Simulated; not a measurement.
ZrS2: the effect of functional

The system is ZrS2.

```
CELL_PARAMETERS angstrom
3.71583 0.00000 0.00000
-1.85791 3.21800 0.00000
0.00000 0.00000 6.08109
ATOMIC_POSITIONS crystal
Zr 0.00000 0.00000 0.00000
S 0.33333 0.66667 0.23791
S 0.66667 0.33333 0.76209
```

The cell is a database's computed one.

The cell isn't the ideal one: volume scaled by 1.02.

Alike in all runs:

| Quantity | Value |
| --- | --- |
| Program | unnamed code |
| Task | single point |
| Potentials or basis | all-electron LAPW, scalar-relativistic |
| Cutoff | 198 eV (chosen from the basis error) |
| Basis error allowed | 0.002 eV/atom |
| k mesh | 8 × 8 × 5 |
| Occupations | fermi-dirac, width 0.05 eV |
| Spin | no spin polarisation |

| functional | gap on the mesh (eV) | pressure (GPa) | largest force (eV/Å) |
| --- | --- | --- | --- |
| LDA | ? | ? | ? |
| PBEsol | 1.00 | -4.1 | 0.37 |
| r2SCAN | 1.37 | -1.8 | 0.25 |

Q: What does the run with functional LDA give?

A: gap on the mesh 0.95 eV; pressure -6.0 GPa; largest force 0.51 eV/Å.

Caveats: an odd mesh through Γ misses points on the zone boundary, where band edges often lie; this functional lacks dispersion, which binds the layers, so the pressure and a relaxed spacing across them are unreliable (some runs).

Wall time of the runs with 3 atoms in the input: LDA single point, 8.1 s; PBEsol single point, 9 s; r2SCAN single point, 11 s. They ran on 2 threads of Arm Neoverse V1. Each time covers all that its run computed. The hosts were shared, so the times are rough. The program was a development build.
